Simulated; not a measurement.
The system is CuPt.

```
Pt Cu
1.0
     1.36230    0.78652    4.24445
    -1.36230    0.78652    4.24445
     0.00000   -1.57305    4.24445
Pt Cu
1 1
Direct
  0.50000 0.50000 0.50000
  0.00000 0.00000 0.00000
```

The cell comes from a database or a generator and needn't be the stable form of this composition.

* Program: an electronic-structure code
* Task: relaxation of cell and atoms
* Functional: PBEsol
* Dispersion: D4
* Potentials or basis: built-in PAW
* Cutoff: 420 eV (not typed: the program's choice for these potentials)
* k mesh: 11 × 11 × 11
* Occupations: fermi-dirac, width 0.05 eV
* Spin: no spin polarisation

At the start: volume 13.64 Å³/atom.

Question: How do energy, volume and symmetry change on relaxing?

Answer: It ends after 6 steps and the volume is 13.17 Å³/atom (-3.4 %); space group R-3m (No. 166, to 0.05 Å).

The path:
| step | energy change (eV) | largest force (eV/Å) | volume (Å³) |
| --- | --- | --- | --- |
| 1 | 0.0000 | 0.0000 | 27.29 |
| 2 | -0.0176 | 0.0000 | 25.92 |
| 3 | -0.0239 | 0.0000 | 26.39 |
| 4 | -0.0239 | 0.0000 | 26.36 |
| 5 | -0.0240 | 0.0000 | 26.35 |
| 6 | -0.0234 | 0.0000 | 26.35 |

Final structure:
```
CELL_PARAMETERS angstrom
1.34640 0.77734 4.19599
-1.34640 0.77734 4.19599
0.00000 -1.55469 4.19599
ATOMIC_POSITIONS crystal
Pt 0.50000 0.50000 0.50000
Cu 0.00000 0.00000 0.00000
```

Caveat: the plane-wave basis is chosen anew once the cell has moved, so the energies of steps on either side of that aren't comparable; pairwise dispersion overbinds metals, which lowers pressure and volume; the PAW data sets come from PBE, with cores solved anew for the run's functional, which leaves a small shift of forces and pressure.

Run time: the PBEsol+D4 cell relaxation behind this (2 atoms in its input) took 39 s of wall time on 2 threads of Intel Xeon at 2.5 GHz (Skylake/Cascade Lake), with a peak memory of 0.43 GiB. The command was `dft run input.yaml --threads 2 --pin off --max-ram 5632MiB --backend cpu --events-out ev --progress --plain --runs-dir out`. The host was shared, and the program was a development build.
